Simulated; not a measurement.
The geometry is COD entry 1509798, unchecked; take it as a test cell.

An input for Ag2F and the output that it gave: DFT, PBE, all-electron LAPW, scalar-relativistic.

```yaml
crystal:
  lattice:
    - [2.9773509313, 0.0, 0.0]
    - [-1.4886754657, 2.5784615425, 0.0]
    - [0.0, 0.0, 5.688]
  atoms:
    - { symbol: Ag, position: [0.6666666667, 0.3333333333, 0.3049] }
    - { symbol: Ag, position: [0.3333333333, 0.6666666667, 0.6951] }
    - { symbol: F, position: [0.0, 0.0, 0.0] }
kpoints:
  mp_grid: { grid: [10, 10, 5] }
  band_path:
    path:
      - [0.0, 0.0, 0.0]
      - [0.5, 0.0, 0.0]
      - [0.3333333333, 0.3333333333, 0.0]
      - [0.0, 0.0, 0.0]
      - [0.0, 0.0, 0.5]
      - [0.5, 0.0, 0.5]
      - [0.3333333333, 0.3333333333, 0.5]
      - [0.0, 0.0, 0.5]
      - [0.5, 0.0, 0.5]
    npoints: 8
scf:
  occupations: { method: fermi_dirac, width: 0.01 }
hamiltonian:
  xc: pbe
  pseudopotentials: { kind: all_electron, lapw: { basis_error: 0.0005 } }
output:
  forces: true
  stress: true
  eigenvalues: true
  fatbands: true
  populations: true
  dos: { projected: true, de: 0.2, e_range: [-14, 8] }
```

Output:

```
Ag: projections on atomic orbitals take those of the free atom 1s2 2s2 2p6 3s2 3p6 3d10 4s2 4p6 4d10 5s1, of charge +0.00 (hamiltonian.pseudopotentials.projection_atoms)
F: projections on atomic orbitals take those of the free atom 1s2 2s2 2p5, of charge +0.00 (hamiltonian.pseudopotentials.projection_atoms)
LAPW: plane waves up to 8.987 Å⁻¹, error target 5.0e-4 eV per atom; small_component_spin mean_spin; F in spheres of 1.105 Å, 7 of its electrons in bands, Dirac shells []; Ag in spheres of 1.337 Å, 29 of its electrons in bands, Dirac shells []
Engine: dft
Pseudopotentials: kind: all_electron
Pseudopotential: Ag, LAPW, valence charge 29, Koelling and Harmon's equation, gaussian nucleus
Pseudopotential: F, LAPW, valence charge 7, Koelling and Harmon's equation, gaussian nucleus
Functional definition: PBE
  parameter kappa = 0.804
  parameter beta = 0.06672455060314922
  exchange = pbe_x(kappa = kappa, mu = beta*pi^2/3)
  correlation = pbe_c(beta = beta)
Crystal: 3 atoms, lattice volume = 43.667 Å³
Basis set: ecut = 307.7291115899045 eV, 527 PW (Γ), exchange–correlation at level 2
Bands: 39, of which v1, the nominal top of the filled ones, is band 33 counted from 1 (32 counted from 0)
Symmetry: 12 space group operations
Space group: P-3m1 (ITA 164), of the structure as read, at distance tolerance 3.5e-5 Å
k-points: 58 of 500
Non-local potential: Ag, projectors of the file, none
Non-local potential: F, projectors of the file, none
Initial density: superposition of atomic densities (chi_scale 0.1, normalization cell, long waves 27 % of neutral atoms (reshape's long-wave potential 1.27 eV rms, cloud 2.02 Å wide))
Initial wavefunctions: plane waves of lowest kinetic energy (no species holds an atomic orbital)
Functional: x = pbe(κ = 0.804, μ = 0.2195149727645171), c = pbe(β = 0.06672455060314922)
iter 1 solved again at ethr=2.04e-3 eV; its pass at ethr=1.00e-1 eV (dr2=1.33e0 eV) is discarded
SCF iter   1: F=—  HF=-292031.930253 eV  |F-HF|=—  |Δ(HF+E_count)|=         —  Δρ=4.84e-2  dr2=1.33e0  ethr=2.04e-3  ⟨swp⟩=2.0  Hψ=13477  notcnv=0
preconditioner: auto → LDOS  [insulator: Δε(μ)=0.050 eV  Ē_g=14.116 eV  σ=0.010 eV  W_gap=0.67  n_scr=22 (ndim 8)  ℏωp=30.3 eV  f_vac=0.038  D(μ)=1.53/eV (n_scr^D=10)  ε∞_Penn≈5.6  β→1.0]
SCF iter   2: F=—  HF=-292031.019012 eV  |F-HF|=—  |Δ(HF+E_count)|=   9.11e-1  Δρ=2.06e-2  dr2=6.88e-1  ethr=2.04e-3  ⟨swp⟩=3.0  Hψ=6638  notcnv=0
SCF iter   3: F=—  HF=-292030.759049 eV  |F-HF|=—  |Δ(HF+E_count)|=   2.60e-1  Δρ=1.35e-2  dr2=9.95e-2  ethr=1.06e-3  ⟨swp⟩=3.0  Hψ=6986  notcnv=0
SCF iter   4: F=—  HF=-292030.657961 eV  |F-HF|=—  |Δ(HF+E_count)|=   1.01e-1  Δρ=4.28e-3  dr2=1.07e-2  ethr=1.53e-4  ⟨swp⟩=2.0  Hψ=6844  notcnv=0
iter 5 solved again at ethr=6.93e-7 eV; its pass at ethr=1.65e-5 eV (dr2=4.51e-4 eV) is discarded
SCF iter   5: F=—  HF=-292030.647038 eV  |F-HF|=—  |Δ(HF+E_count)|=         —  Δρ=6.86e-4  dr2=4.51e-4  ethr=6.93e-7  ⟨swp⟩=2.0  Hψ=11464  notcnv=0  defer=1
the basis was enlarged: its passes take 175.4 KiB over the memory plan, 1 of 1 planned eigensolver slots
SCF iter   6: F=—  HF=-292030.646731 eV  |F-HF|=—  |Δ(HF+E_count)|=   3.07e-4  Δρ=3.08e-4  dr2=2.88e-5  ethr=6.93e-7  ⟨swp⟩=2.0  Hψ=6594  notcnv=0
SCF iter   7: F=—  HF=-292030.646755 eV  |F-HF|=—  |Δ(HF+E_count)|=   2.42e-5  Δρ=9.55e-5  dr2=5.27e-6  ethr=4.42e-8  ⟨swp⟩=3.0  Hψ=6683  notcnv=0
SCF iter   8: F=—  HF=-292030.646759 eV  |F-HF|=—  |Δ(HF+E_count)|=   3.62e-6  Δρ=2.21e-5  dr2=1.40e-7  ethr=8.10e-9  ⟨swp⟩=3.0  Hψ=6757  notcnv=0
SCF iter   9: F=-292030.646759 eV  HF=-292030.646759 eV  |F-HF|=1.25e-8  |Δ(HF+E_count)|=   2.70e-7  Δρ=5.13e-6  dr2=7.77e-9  ethr=2.16e-10  ⟨swp⟩=3.0  Hψ=6955  notcnv=0
SCF 1 converged in 9 iterations: F = -292030.646759 eV  dr2 = 7.77e-9
NSCF: frozen V_eff on 65 k-points
SCF converged after 9 iterations
Free energy (F): -292030.646759 eV
Harris-Foulkes:  -292030.646759 eV  (|F-HF|=1.25e-8)
Internal energy: -292030.646178 eV  (E = F + TS)
E sigma→0 (E₀):  -292030.646469 eV
Entropy (-TS):   -0.000581 eV (-0.194 meV/atom)
Fermi energy:    15.166843 eV
--- Per-component energies (eV) ---
  E_band       = -7275.417360
  E_kinetic    = 305215.142281
  E_xc         = -8417.088867
  E_electrostatic = -588828.699592  (all electrons and nuclei)
  E_smearing   = -0.000581  (= −TS)
  E_closure    = 0.000000  (closes the sum)
  E_atoms      = -292021.351142  (free atoms, spherical and without spin; not in F)
  Σ components = -292030.646759   (vs F -292030.646759, Δ=0.00e0)
  Basis errors (estimates in eV, not in F): energy 1.8e-4 per atom: plane waves 1.6e-4 (8.2e-5 summed), levels above the bands 0.0e0, relativity 2.3e-8, radial functions 2.2e-5, core shells 4.9e-8; eigenvalues (radial functions only) 1.3e-6; not estimated: angular momenta, meshes, grids; target (lapw.basis_error) 5.0e-4; muffin-tin radii F 1.105 Å, Ag 1.337 Å
--- Forces (eV/Å), atoms counted from 1 ---
  atom   1  Ag    -0.00000000     0.00000000     0.26257519
  atom   2  Ag     0.00000000    -0.00000000    -0.26257519
  atom   3  F      0.00000000    -0.00000000    -0.00000000
  max |Σ_I F_I| component: 1.16e-18 eV/Å
--- Stress (GPa, compression-positive) ---
        5.490935      -0.000000      -0.000000
       -0.000000       5.490935       0.000000
       -0.000000       0.000000       7.324559
  P = ⅓ Tr σ = 6.1021 GPa (61.021 kbar)
--- Band table (eV; the first three rows and the last of 58) ---
  k-point 0: bands = ["-339.3032", "-339.3032", "-339.3032", "-339.3032", "-339.2680", "-339.2680", "-339.2680", "-339.2680", "-339.2642", "-339.2642", "-76.0621", "-76.0488", "-39.5768", "-39.5374", "-39.5374", "-39.5163", "-39.5163", "-39.4675", "-8.0930", "8.5037", "9.4165", "10.6008", "10.6008", "10.7066", "11.1307", "11.1307", "11.3070", "11.5172", "11.5172", "11.9489", "11.9489", "13.1495", "13.1495", "18.6421", "18.8072", "30.8221", "31.2567", "31.8162", "32.6035"]
  k-point 1: bands = ["-339.3032", "-339.3032", "-339.3032", "-339.3032", "-339.2680", "-339.2680", "-339.2680", "-339.2680", "-339.2642", "-339.2642", "-76.0621", "-76.0488", "-39.5760", "-39.5374", "-39.5374", "-39.5163", "-39.5163", "-39.4683", "-8.0920", "8.2265", "9.6443", "10.5201", "10.5201", "10.9384", "11.1001", "11.1001", "11.3556", "11.7092", "11.7092", "11.9852", "11.9852", "13.0242", "13.0242", "16.8249", "20.8601", "28.7775", "31.2017", "32.8122", "32.8122"]
  k-point 2: bands = ["-339.3032", "-339.3032", "-339.3032", "-339.3032", "-339.2680", "-339.2680", "-339.2680", "-339.2680", "-339.2642", "-339.2642", "-76.0621", "-76.0489", "-39.5747", "-39.5373", "-39.5373", "-39.5164", "-39.5164", "-39.4696", "-8.0904", "7.9426", "9.7887", "10.4184", "10.4184", "11.0711", "11.0711", "11.2857", "11.6319", "11.9012", "11.9012", "12.2408", "12.2408", "12.6939", "12.6939", "15.4953", "22.9013", "26.5774", "31.3063", "32.4432", "33.3150"]
  k-point 57: bands = ["-339.3032", "-339.3032", "-339.3032", "-339.3032", "-339.2680", "-339.2680", "-339.2680", "-339.2680", "-339.2642", "-339.2642", "-76.0481", "-76.0464", "-39.6116", "-39.6046", "-39.5945", "-39.5673", "-39.5038", "-39.4926", "-7.7550", "8.9818", "9.1281", "9.4002", "10.3657", "10.7095", "10.9131", "11.7244", "11.8920", "12.1049", "12.3533", "12.4748", "12.7320", "13.0579", "18.3484", "20.1785", "21.3054", "22.1691", "23.8237", "24.6686", "27.7600"]
--- Löwdin populations: 3 sites ---
  site symbol       q [e]
     0     Ag     46.5726
     1     Ag     46.5726
     2      F      9.6552
  spilling = 0.001938 (of n_electrons = 103.000000)
```

Timing: the run behind this (3 atoms in its input) took 51 s on one thread (processor not recorded). The program was a development build.
